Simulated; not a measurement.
## Calculated with an electronic-structure code: TeI, vacancy hop by nudged elastic band

Input:

```yaml
crystal:
  lattice:
    - [-2.7e-07, 8.474902, -2.1e-07]
    - [7.79348507, -2.11872525, 5.0e-08]
    - [-0.29316607, 2.11872525, -9.56894805]
  atoms:
    - { symbol: I, position: [0.32726394, 0.12500419, 0.81845712] }
    - { symbol: I, position: [0.17496076, 0.87321343, 0.1811348] }
    - { symbol: Te, position: [0.46868286, 0.69631225, 0.83211338] }
    - { symbol: Te, position: [0.03564467, 0.31239302, 0.16880692] }
    - { symbol: I, position: [0.05649686, 0.77479892, 0.54924753] }
    - { symbol: I, position: [0.447079, 0.22141953, 0.44835095] }
    - { symbol: Te, position: [0.14997409, 0.42762148, 0.81613066] }
    - { symbol: Te, position: [0.34279876, 0.57225202, 0.18837954] }
    - { symbol: I, position: [0.82162319, 0.12300471, 0.81605074] }
    - { symbol: I, position: [0.67273082, 0.87445733, 0.17871856] }
    - { symbol: Te, position: [0.96333619, 0.68818648, 0.83275599] }
    - { symbol: Te, position: [0.53794359, 0.3084723, 0.16905753] }
    - { symbol: I, position: [0.94474131, 0.22401901, 0.44771486] }
    - { symbol: Te, position: [0.65543114, 0.42553778, 0.81518453] }
    - { symbol: Te, position: [0.84515209, 0.57237486, 0.18640275] }
kpoints:
  mp_grid: { grid: [2, 2, 2] }
magnetization:
  spin_polarized: false
scf:
  occupations: { method: cold, width: 0.15 }
hamiltonian:
  pseudopotentials: { kind: paw }
  xc: pbe
basis:
  ecutwfc: 420
neb:
  images: 3
  relax_end_points: true
  climbing: true
  f_tol: 0.05
  max_iterations: 40
  order_check: false
  final_atoms:
    - { symbol: I, position: [0.32726394, 0.12500419, 0.81845712] }
    - { symbol: I, position: [0.17496076, 0.87321343, 0.1811348] }
    - { symbol: Te, position: [0.46868286, 0.69631225, 0.83211338] }
    - { symbol: Te, position: [0.03564467, 0.31239302, 0.16880692] }
    - { symbol: I, position: [0.05649686, 0.77479892, 0.54924753] }
    - { symbol: I, position: [0.447079, 0.22141953, 0.44835095] }
    - { symbol: Te, position: [0.14997409, 0.42762148, 0.81613066] }
    - { symbol: Te, position: [0.34279876, 0.57225202, 0.18837954] }
    - { symbol: I, position: [0.82162319, 0.12300471, 0.81605074] }
    - { symbol: I, position: [0.67273082, 0.87445733, 0.17871856] }
    - { symbol: Te, position: [0.96333619, 0.68818648, 0.83275599] }
    - { symbol: Te, position: [0.53794359, 0.3084723, 0.16905753] }
    - { symbol: I, position: [0.55445809, -0.23176803, 0.55184987] }
    - { symbol: Te, position: [0.65543114, 0.42553778, 0.81518453] }
    - { symbol: Te, position: [0.84515209, 0.57237486, 0.18640275] }
```

Launch command:

```bash
dft run input.yaml --threads 4 --pin off --max-ram 8192MiB --backend cpu --events-out ev --progress --plain --runs-dir out
```

Origin of the cell: a database entry, scaled a little.

The cell is 2×1×1 cells of TeI with one I taken out; atom 13 (I) hops into the empty site, 4.28 Å away before the end points are relaxed. All atoms were shaken by about 0.02 Å first.

Output (shortened):

```
Warning: neb: disabling space-group detection — the band's intermediate images generally break the endpoint symmetry, so no spatial operation reduces the k-mesh or symmetrises the density, ex […]
Pseudopotentials: kind: paw
Pseudopotential: I, paw, valence charge 17, recommended cutoff 420 eV (normal), I.paw
Pseudopotential: Te, paw, valence charge 16, recommended cutoff 420 eV (normal), Te.paw
Functional definition: PBE
  exchange = pbe_x(kappa = kappa, mu = beta*pi^2/3)
  correlation = pbe_c(beta = beta)
parallel-image band execution: 3 concurrent image workers
NEB image 0
Crystal: 15 atoms, lattice volume = 632.020 Å³
Basis set: ecut = 420 eV, 12329 PW (Γ), exchange–correlation on 120×108×144 points (8 copies of the dense FFT grid, shifted against one another)
Bands: 149, of which v1, the nominal top of the filled ones, is band 124 counted from 1 (123 counted from 0)
[… 6 lines left out …]
Initial density: superposition of atomic densities (neutral atoms: chi_scale 0, normalization atom), corrected by the library's trained network
Functional: x = pbe(κ = 0.804, μ = 0.219515), c = pbe(β = 0.066725)
SCF iter   1: F=—  HF=-108430.199805 eV  Δρ=1.83e-3  dr2=6.14e-2  defer=19
SCF iter   2: F=—  HF=-108430.218233 eV  S|Δr|=    0.00e0  Δρ=2.22e-3  dr2=1.24e-1  defer=28
SCF iter   3: F=—  HF=-108430.195714 eV  S|Δr|=    0.00e0  Δρ=7.53e-4  dr2=1.07e-2  defer=28
[… 8 lines left out …]
SCF iter  12: F=—  HF=-108430.193760 eV  S|Δr|=    0.00e0  Δρ=4.97e-6  dr2=4.82e-7  defer=23
SCF iter  13: F=—  HF=-108430.193760 eV  S|Δr|=    0.00e0  Δρ=2.28e-6  dr2=1.02e-7  defer=23
SCF iter  14: F=-108430.193760 eV  HF=-108430.193760 eV  S|Δr|=    0.00e0  Δρ=1.18e-6  dr2=1.63e-8
NEB iter   1: max|band force component| = 6.069e-1 eV/Å  barrier→ = 0.9071 eV  barrier← = 0.9072 eV  Δτ_max = 0.2000 Å  (66 SCF iters)
NEB iter   2: max|band force component| = 2.999e-1 eV/Å  barrier→ = 0.6973 eV  barrier← = 0.6974 eV  CI = image 2  Δτ_max = 0.1980 Å  (32 SCF iters)
NEB iter   3: max|band force component| = 2.133e-1 eV/Å  barrier→ = 0.6617 eV  barrier← = 0.6618 eV  CI = image 2  Δτ_max = 0.1995 Å  (34 SCF iters)
NEB iter   4: max|band force component| = 1.740e-1 eV/Å  barrier→ = 0.6350 eV  barrier← = 0.6350 eV  CI = image 2  Δτ_max = 0.1981 Å  (32 SCF iters)
NEB iter   5: max|band force component| = 1.598e-1 eV/Å  barrier→ = 0.6282 eV  barrier← = 0.6283 eV  CI = image 2  Δτ_max = 0.1994 Å  (34 SCF iters)
NEB iter   6: max|band force component| = 1.998e-1 eV/Å  barrier→ = 0.6145 eV  barrier← = 0.6146 eV  CI = image 2  Δτ_max = 0.0997 Å  (32 SCF iters)
NEB iter   7: max|band force component| = 1.290e-1 eV/Å  barrier→ = 0.6123 eV  barrier← = 0.6123 eV  CI = image 2  Δτ_max = 0.1976 Å  (28 SCF iters)
NEB iter   8: max|band force component| = 1.426e-1 eV/Å  barrier→ = 0.6212 eV  barrier← = 0.6213 eV  CI = image 2  Δτ_max = 0.1998 Å  (33 SCF iters)
NEB iter   9: max|band force component| = 1.290e-1 eV/Å  barrier→ = 0.6029 eV  barrier← = 0.6029 eV  CI = image 2  Δτ_max = 0.1974 Å  (32 SCF iters)
NEB iter  10: max|band force component| = 1.428e-1 eV/Å  barrier→ = 0.6141 eV  barrier← = 0.6142 eV  CI = image 2  Δτ_max = 0.1998 Å  (32 SCF iters)
[… 9 lines left out …]
NEB iter  20: max|band force component| = 7.419e-2 eV/Å  barrier→ = 0.6040 eV  barrier← = 0.6040 eV  CI = image 3  Δτ_max = 0.0500 Å  (31 SCF iters)
NEB iter  21: max|band force component| = 5.841e-2 eV/Å  barrier→ = 0.5944 eV  barrier← = 0.5945 eV  CI = image 3  Δτ_max = 0.0497 Å  (29 SCF iters)
NEB iter  22: max|band force component| = 6.571e-2 eV/Å  barrier→ = 0.5842 eV  barrier← = 0.5843 eV  CI = image 3  Δτ_max = 0.0999 Å  (29 SCF iters)
NEB iter  23: max|band force component| = 8.645e-2 eV/Å  barrier→ = 0.5738 eV  barrier← = 0.5739 eV  CI = image 3  Δτ_max = 0.0997 Å  (26 SCF iters)
NEB iter  24: max|band force component| = 1.209e-1 eV/Å  barrier→ = 0.5609 eV  barrier← = 0.5609 eV  CI = image 3  Δτ_max = 0.1976 Å  (25 SCF iters)
NEB iter  25: max|band force component| = 1.137e-1 eV/Å  barrier→ = 0.5577 eV  barrier← = 0.5578 eV  CI = image 3  Δτ_max = 0.1983 Å  (26 SCF iters)
NEB iter  26: max|band force component| = 1.197e-1 eV/Å  barrier→ = 0.5807 eV  barrier← = 0.5808 eV  CI = image 3  Δτ_max = 0.0999 Å  (31 SCF iters)
NEB iter  27: max|band force component| = 2.060e-1 eV/Å  barrier→ = 0.5645 eV  barrier← = 0.5646 eV  CI = image 3  Δτ_max = 0.0502 Å  (27 SCF iters)
NEB iter  28: max|band force component| = 6.295e-2 eV/Å  barrier→ = 0.5536 eV  barrier← = 0.5536 eV  CI = image 3  Δτ_max = 0.0867 Å  (24 SCF iters)
NEB iter  29: max|band force component| = 3.823e-2 eV/Å  barrier→ = 0.5496 eV  barrier← = 0.5497 eV  CI = image 3  Δτ_max = 0.0000 Å  (22 SCF iters)
--- NEB band (5 images, 29 band iterations, 898 SCF iterations, 245 more in tests of the images' electronic states and relaxations of end points) ---
  forward barrier  = 0.549630 eV
  backward barrier = 0.549695 eV
  lagrangian_above_aufbau_ev (what the smearing adds, to first order; not taken off the barriers): saddle image -0.000727 eV, end points -0.028287 and -0.028412 eV
  climbing image's point = of an order that was not read
  energies are F+E_penalty+E_count in eV, relative to image 0
  image     s (Å)  Δ vs image 0  max|band force component| (eV/Å)
      0    0.0000      0.000000                                 —
      1    1.4777      0.356169                          1.280e-2
      2    2.9555      0.498319                          1.849e-2
  *   3    4.4329      0.549630                          3.823e-2
      4    6.8326     -0.000064                                 —
```

The converged band:

```csv
image,path over all atoms (Å),ΔF (eV),I x,y,z (Å)
0,0.00,0.000,1.66,8.44,-4.09
1,1.48,0.356,1.01,7.93,-4.21
2,2.96,0.498,-0.14,7.27,-4.28
3,4.43,0.550,-0.24,7.39,-4.83
4,6.83,0.000,-1.96,6.39,-5.49
```

Relaxed start, forces in eV/Å:

```xyz
15
Lattice="0.000 8.475 0.000 7.793 -2.119 0.000 -0.293 2.119 -9.569" Properties=species:S:1:pos:R:3:forces:R:3 pbc="T T T" image=0
I     0.748    4.260   -7.573   -0.001    0.000    0.000
I     6.738    0.018   -1.935    0.004   -0.001    0.000
Te    4.991    4.233   -8.141   -0.001   -0.002    0.005
Te    2.441    0.004   -1.347   -0.001   -0.003    0.004
I     5.796    0.045   -5.422   -0.001   -0.002   -0.004
I     1.793    4.205   -4.143    0.000    0.005    0.002
Te    3.052    2.157   -7.799    0.003    0.006   -0.002
Te    4.472    2.135   -1.830   -0.006   -0.002   -0.003
I     0.714    8.435   -7.647    0.001   -0.002    0.001
I     6.640    4.224   -2.298    0.008    0.000   -0.002
Te    5.050    8.489   -8.149    0.000   -0.002    0.004
Te    2.475    4.235   -1.377    0.000    0.002   -0.001
I     1.665    8.442   -4.087   -0.003   -0.002    0.000
Te    3.038    6.328   -7.810   -0.002    0.000    0.004
Te    4.465    6.364   -1.716   -0.004    0.003   -0.008
```

Highest image (3), forces in eV/Å:

```xyz
15
Lattice="0.000 8.475 0.000 7.793 -2.119 0.000 -0.293 2.119 -9.569" Properties=species:S:1:pos:R:3:forces:R:3 pbc="T T T" image=3
I     0.547    4.275   -7.696    0.002    0.006    0.000
I     6.831   -0.108   -1.906   -0.015    0.010   -0.002
Te    4.746    4.114   -8.038    0.006    0.004   -0.008
Te    2.627    0.031   -1.551   -0.017    0.003    0.003
I     5.333    0.224   -5.337   -0.003    0.010    0.001
I     2.050    3.937   -4.242   -0.008    0.014   -0.018
Te    2.845    2.187   -7.788    0.024    0.036   -0.015
Te    4.510    1.975   -1.802    0.015   -0.035    0.024
I     0.212    8.427   -7.567   -0.012   -0.033   -0.002
I     7.157    4.237   -2.098   -0.014   -0.009    0.013
Te    4.868    8.482   -8.133   -0.006   -0.003   -0.003
Te    2.512    4.168   -1.444   -0.008    0.007    0.011
I    -0.241    7.391   -4.830    0.040   -0.016   -0.010
Te    2.910    6.363   -7.856   -0.008    0.003    0.001
Te    4.483    6.277   -1.734    0.005    0.005    0.004
```

Relaxed end, forces in eV/Å:

```xyz
15
Lattice="0.000 8.475 0.000 7.793 -2.119 0.000 -0.293 2.119 -9.569" Properties=species:S:1:pos:R:3:forces:R:3 pbc="T T T" image=4
I     0.753    4.220   -7.631   -0.001   -0.001   -0.001
I     6.743   -0.018   -1.996    0.001   -0.001    0.000
Te    5.050    4.236   -8.227    0.002    0.001    0.003
Te    2.499    0.005   -1.429    0.002    0.003   -0.001
I     5.699    0.028   -5.426    0.001    0.000    0.001
I     1.696    4.201   -4.146    0.000   -0.001    0.000
Te    3.020    2.102   -7.738   -0.001   -0.002   -0.002
Te    4.436    2.081   -1.772   -0.005   -0.003   -0.001
I     0.852    8.490   -7.266    0.001    0.001    0.000
I     6.775    4.281   -1.931    0.000    0.000    0.002
Te    5.016    8.476   -8.191   -0.001   -0.002   -0.001
Te    2.441    4.228   -1.419    0.002   -0.001    0.000
I    -1.964    6.390   -5.486   -0.001    0.000   -0.002
Te    3.025    6.347   -7.852    0.002    0.004    0.001
Te    4.455    6.385   -1.761   -0.001    0.001    0.002
```

Barrier of this path: 0.55 eV forwards, 0.55 eV backwards, after 29 band iterations.

Caveats: no moments, though an odd count or open d shells may carry them; no spin-orbit coupling, though heavy elements are present; the highest image isn't shown to be the top of the path; the k mesh is coarse if the cell is a metal; a small cell with a neutral vacancy and no spin, whose shape can make like sites unlike; the cell is held at a rescaled volume, and strain moves barriers; the hop was drawn among near neighbours and need not be the easiest path; few images and a loose tolerance, and neither the top nor the ends were tested for their order.

It ran for 750 s of wall time on 4 CPU thread(s) of a shared host, from the program's own first density.
